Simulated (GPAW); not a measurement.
Set up this calculation in GPAW 26.7.0, as an ASE script.

```
Task                : equation of state
Functional          : PBE
Potentials or basis : PAW data sets generated in the run's folder for this functional
Cutoff              : 600 eV
Basis               : pw
k mesh              : 8 × 8 × 8
Occupations         : fermi-dirac, width 0.05 eV
Spin                : no spin polarisation
Maxiter             : 150
Eos scales          : [0.94, 0.96, 0.98, 1.0, 1.02, 1.04, 1.06]
```

The structure of AlAs lies in AlAs.cif:

```cif
data_AlAs
_cell_length_a 5.66080000
_cell_length_b 5.66080000
_cell_length_c 5.66080000
_cell_angle_alpha 90.00000000
_cell_angle_beta 90.00000000
_cell_angle_gamma 90.00000000
_space_group_name_H-M_alt 'F-43m'
_space_group_name_Hall 'F -4 2 3'
_space_group_IT_number 216
loop_
_space_group_symop_operation_xyz
'x,y,z'
'y,-x,-z'
'-x,-y,z'
'-y,x,-z'
'x,-y,-z'
'y,x,z'
'-x,y,-z'
'-y,-x,z'
'z,x,y'
'-z,y,-x'
'z,-x,-y'
'-z,-y,x'
'-z,x,-y'
'z,y,x'
'-z,-x,y'
'z,-y,-x'
'y,z,x'
'-x,-z,y'
'-y,z,-x'
'x,-z,-y'
'-y,-z,x'
'x,z,y'
'y,-z,-x'
'-x,z,-y'
'x,y+1/2,z+1/2'
'y,-x+1/2,-z+1/2'
'-x,-y+1/2,z+1/2'
'-y,x+1/2,-z+1/2'
'x,-y+1/2,-z+1/2'
'y,x+1/2,z+1/2'
'-x,y+1/2,-z+1/2'
'-y,-x+1/2,z+1/2'
'z,x+1/2,y+1/2'
'-z,y+1/2,-x+1/2'
'z,-x+1/2,-y+1/2'
'-z,-y+1/2,x+1/2'
'-z,x+1/2,-y+1/2'
'z,y+1/2,x+1/2'
'-z,-x+1/2,y+1/2'
'z,-y+1/2,-x+1/2'
'y,z+1/2,x+1/2'
'-x,-z+1/2,y+1/2'
'-y,z+1/2,-x+1/2'
'x,-z+1/2,-y+1/2'
'-y,-z+1/2,x+1/2'
'x,z+1/2,y+1/2'
'y,-z+1/2,-x+1/2'
'-x,z+1/2,-y+1/2'
'x+1/2,y,z+1/2'
'y+1/2,-x,-z+1/2'
'-x+1/2,-y,z+1/2'
'-y+1/2,x,-z+1/2'
'x+1/2,-y,-z+1/2'
'y+1/2,x,z+1/2'
'-x+1/2,y,-z+1/2'
'-y+1/2,-x,z+1/2'
'z+1/2,x,y+1/2'
'-z+1/2,y,-x+1/2'
'z+1/2,-x,-y+1/2'
'-z+1/2,-y,x+1/2'
'-z+1/2,x,-y+1/2'
'z+1/2,y,x+1/2'
'-z+1/2,-x,y+1/2'
'z+1/2,-y,-x+1/2'
'y+1/2,z,x+1/2'
'-x+1/2,-z,y+1/2'
'-y+1/2,z,-x+1/2'
'x+1/2,-z,-y+1/2'
'-y+1/2,-z,x+1/2'
'x+1/2,z,y+1/2'
'y+1/2,-z,-x+1/2'
'-x+1/2,z,-y+1/2'
'x+1/2,y+1/2,z'
'y+1/2,-x+1/2,-z'
'-x+1/2,-y+1/2,z'
'-y+1/2,x+1/2,-z'
'x+1/2,-y+1/2,-z'
'y+1/2,x+1/2,z'
'-x+1/2,y+1/2,-z'
'-y+1/2,-x+1/2,z'
'z+1/2,x+1/2,y'
'-z+1/2,y+1/2,-x'
'z+1/2,-x+1/2,-y'
'-z+1/2,-y+1/2,x'
'-z+1/2,x+1/2,-y'
'z+1/2,y+1/2,x'
'-z+1/2,-x+1/2,y'
'z+1/2,-y+1/2,-x'
'y+1/2,z+1/2,x'
'-x+1/2,-z+1/2,y'
'-y+1/2,z+1/2,-x'
'x+1/2,-z+1/2,-y'
'-y+1/2,-z+1/2,x'
'x+1/2,z+1/2,y'
'y+1/2,-z+1/2,-x'
'-x+1/2,z+1/2,-y'
loop_
_atom_site_label
_atom_site_type_symbol
_atom_site_symmetry_multiplicity
_atom_site_Wyckoff_symbol
_atom_site_fract_x
_atom_site_fract_y
_atom_site_fract_z
_atom_site_occupancy
As1 As 4 c 0.2500000000 0.2500000000 0.2500000000 1
Al1 Al 4 a 0.0000000000 0.0000000000 0.0000000000 1
```

These files were run (other wordings do the same):

run.py

```python
import spglib
from ase import Atoms
from ase.eos import EquationOfState
from ase.io import Trajectory, read
from ase.units import GPa
from gpaw import GPAW, PW, setup_paths

setup_paths.insert(0, '.')

atoms = read('AlAs.cif')
cell, positions, numbers = spglib.find_primitive(
    (atoms.cell[:], atoms.get_scaled_positions(), atoms.numbers), symprec=1e-4)
atoms = Atoms(numbers, cell=cell, scaled_positions=positions, pbc=True)

traj = Trajectory('eos.traj', 'w')
volumes, energies = [], []
for x in [0.94, 0.96, 0.98, 1.0, 1.02, 1.04, 1.06]:
    a = atoms.copy()
    a.set_cell(atoms.cell * x**(1 / 3), scale_atoms=True)
    calc = GPAW(mode=PW(600),
                xc='PBE',
                kpts={'size': (8, 8, 8), 'gamma': True},
                occupations={'name': 'fermi-dirac', 'width': 0.05},
                nbands=11,
                convergence={'density': 1e-05, 'energy': 1e-05},
                maxiter=150,
                txt=f'eos-{x:.2f}.txt')
    a.calc = calc
    energies.append(a.get_potential_energy(force_consistent=True))
    volumes.append(a.get_volume())
    p = -a.get_stress()[:3].mean() / GPa
    calc.write(f'eos-{x:.2f}.gpw')
    traj.write(a)
    print(f'{x:.2f} {volumes[-1]:10.4f} A^3 {energies[-1]:14.6f} eV {p:9.3f} GPa', flush=True)

v0, e0, B = EquationOfState(volumes, energies, eos='birchmurnaghan').fit()
print(f'V0 = {v0:.4f} A^3, E0 = {e0:.6f} eV, B0 = {B / GPa:.2f} GPa')
```

Potentials or basis: PAW data sets generated in the run's folder for this functional, pw.

Command:

```bash
$ gpaw-setup -f PBE Al As
$ OMP_NUM_THREADS=1 python run.py
```

Results of the run:

```
Equilibrium volume                      : 23.59 Å³/atom
Bulk modulus                            : 67 GPa
Pressure derivative of the bulk modulus : 4.3
```

It took 42 s on 1 thread of Intel(R) Xeon(R) 6975P-C (Granite Rapids), with other jobs on the host, peak memory 0.25 GiB.
